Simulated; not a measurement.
**Relativity in LaHg$_{2}$**

```
La Hg
1.0
     4.95800    0.00000    0.00000
    -2.47900    4.29375    0.00000
     0.00000    0.00000    3.64000
La Hg
1 2
Direct
  0.00000 0.00000 0.00000
  0.33333 0.66667 0.50000
  0.66667 0.33333 0.50000
```

Atoms are numbered in the order listed.

The cell is COD entry 1523851, as deposited and not checked against the literature; nothing was relaxed.

One fixed cell is solved with PBE by LAPW (all electrons) under different relativistic treatments. Pressure is positive in compression.

Numerical set-up: a Γ-centred 8×8×9 k mesh, Fermi–Dirac smearing of 0.08 eV, basis error target 1 meV/atom, no spin polarisation.

| setting | P (GPa) |
| --- | --- |
| scalar-relativistic | 3.48 |
| non-relativistic | 13.13 |
| with spin–orbit coupling | 2.52 |
| scalar-relativistic, inner shells corrected to Dirac | 3.52 |

Run times: 4 timed runs behind this (inputs of 3 atoms) needed 50 s to 13 min of wall time each, on one thread of Intel Xeon (where recorded). Some hosts were shared, so the times are rough. The program was a development build.
